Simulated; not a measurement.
Simulated. Plane-wave DFT: an element X is put into a periodic supercell of the crystal below and the atoms relax. X is one of the candidates, and is told by the neutral defect's formation energy over the elements (uncorrected), its moments where the run had spin, and its relaxed neighbours, eight at most.

```
cell
1.0
     4.7495   -3.8847    0.0000
     4.7495    3.8847    0.0000
     0.0000    0.0000    5.7570
Al La
4 4
Direct
  0.3037 0.6963 0.7500
  0.6963 0.3037 0.2500
  0.0000 0.0000 0.5000
  0.0000 0.0000 0.0000
  0.4856 0.1576 0.7500
  0.5144 0.8424 0.2500
  0.8424 0.5144 0.7500
  0.1576 0.4856 0.2500
```

| quantity | value |
| --- | --- |
| host atoms in supercell | 32 |
| functional | PBE |
| wave cutoff | 420 eV |
| k mesh | 3, 3, 3 |
| k shift | 0, 0, 0 mesh steps |
| gaussian smearing | 0.05 eV |
| start displacement | 0.03 angstrom |
| electrons started on | no chosen atoms |
| candidate elements | P, S, Ti, Fe, Nb, Hf |
| found formation energy | 2.165 eV |
| found largest move from host sites | 0.227 angstrom |

```json
{"supercell vector": "A", "supercell times a (host cell vectors)": "-1", "supercell times b (host cell vectors)": "1", "supercell times c (host cell vectors)": "1"}
{"supercell vector": "B", "supercell times a (host cell vectors)": "1", "supercell times b (host cell vectors)": "-1", "supercell times c (host cell vectors)": "1"}
{"supercell vector": "C", "supercell times a (host cell vectors)": "1", "supercell times b (host cell vectors)": "1", "supercell times c (host cell vectors)": "-1"}
```

```tsv
change element	change kind	change place a (host cell vectors)	change place b (host cell vectors)	change place c (host cell vectors)
X	on La	0.4856	0.1576	0.75
```

| found neighbour element | found neighbour distance (angstrom) |
| --- | --- |
| Al | 2.859 |
| La | 3.29 |
| La | 3.292 |
| Al | 3.296 |
| Al | 3.296 |
| Al | 3.331 |
| Al | 3.338 |
| Al | 3.34 |

Question: Which element is X?

Answer: Nb.

Caveats: one random start near the defect, so other minima are possible; the supercell is small.

Wall time of the runs: PBE single point (32 atoms), 11 s; PBE cell relaxation (8 atoms), 19 s; PBE relaxation (32 atoms), 3 min. They ran on 8 threads of Intel Xeon Platinum 8259CL (Skylake/Cascade Lake). Launch command: `dft run input.yaml --threads 8 --pin off --max-ram 14336MiB --backend cpu --events-out ev --progress --plain --runs-dir out`. Each time covers all that its run computed. The machines were shared, and the program was a development build.
